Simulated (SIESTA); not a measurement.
The system is Ge3Sb2Te6.

```
Te Sb Ge
1.0
     6.78022   -3.04807    0.00000
     6.78022    3.04807    0.00000
    -2.64222    0.00000    8.15466
Te Sb Ge
6 2 3
Direct
  0.83470 0.83470 0.17572
  0.83240 0.83240 0.65598
  0.50000 0.50000 0.00000
  0.16530 0.16530 0.82428
  0.50000 0.50000 0.50000
  0.16760 0.16760 0.34402
  0.66709 0.66709 0.83697
  0.33291 0.33291 0.16303
  0.32864 0.32864 0.66826
  0.00000 0.00000 0.50000
  0.67136 0.67136 0.33175
```

The cell comes from a database or a generator and needn't be the stable form of this composition.

```yaml
Program: SIESTA 5.4.2
Task: single point
Functional: PBEsol
Potentials_or_basis: PseudoDojo 0.4 standard (PBEsol files)
Basis: DZP (energy shift 0.003 Ry; two zetas on semicore shells)
Grid_cutoff: 800 Ry
Energy_shift: 0.003 Ry
k_mesh: 5 × 5 × 4
Occupations: fermi-dirac, width 0.05 eV
Spin: no spin polarisation
```

On this cell: pressure -1.2 GPa; largest force 0.145 eV/Å; band gap on the k mesh none (metal or under the smearing width).

The same run follows on a disturbed copy (atoms moved at random, drawn with an rms of 0.05 Å):

```xyz
11
Lattice="6.7802 -3.0481 0.0000 6.7802 3.0481 0.0000 -2.6422 0.0000 8.1547" Properties=species:S:1:pos:R:3 pbc="T T T"
Te   10.8678    0.0320    1.4141
Te    9.5382    0.0145    5.3744
Te    6.7855    0.0229    0.0002
Te    0.0832    0.0285    6.7546
Te    5.4859    0.0325    4.0640
Te    1.3077   -0.0344    2.7950
Sb    6.8489    0.0095    6.8327
Sb    4.0631   -0.0155    1.2954
Ge    2.7255   -0.0123    5.4404
Ge   -1.3042    0.0227    4.1165
Ge    8.2441    0.0534    2.7272
```

Question: What does the disturbed cell give?

Answer: The energy (extrapolated to zero smearing) moves by +2.3 meV/atom; pressure -1.2 GPa; largest force 0.264 eV/Å; band gap on the k mesh none (metal or under the smearing width).

Forces in eV/Å, atoms in the order of the input:
```
Te   0.130 -0.120  0.107
Te   0.084 -0.020 -0.051
Te  -0.086  0.017  0.026
Te  -0.178 -0.058 -0.144
Te  -0.117 -0.026  0.050
Te   0.179  0.136  0.032
Sb  -0.046  0.022 -0.095
Sb   0.133  0.104  0.203
Ge   0.009  0.019 -0.095
Ge  -0.031 -0.018 -0.082
Ge  -0.076 -0.056  0.049
```

Stress tensor (GPa, compression positive):
```
-1.27  0.01 -0.21
 0.01 -1.06 -0.06
-0.21 -0.06 -1.41
```

Caveats: the basis of atomic orbitals isn't converged, which shifts pressures, moduli and gaps.

Time and hardware: of two timed runs behind this (PBEsol single point; inputs of 11 atoms), the shorter needed 6.5 min of wall time and the longer 6.9 min, on one thread of Arm Neoverse V1. Launch command of the longer: `siesta < Ge3Sb2Te6.fdf > Ge3Sb2Te6.out 2>&1`. The hosts were shared with other jobs, which can slow a run.
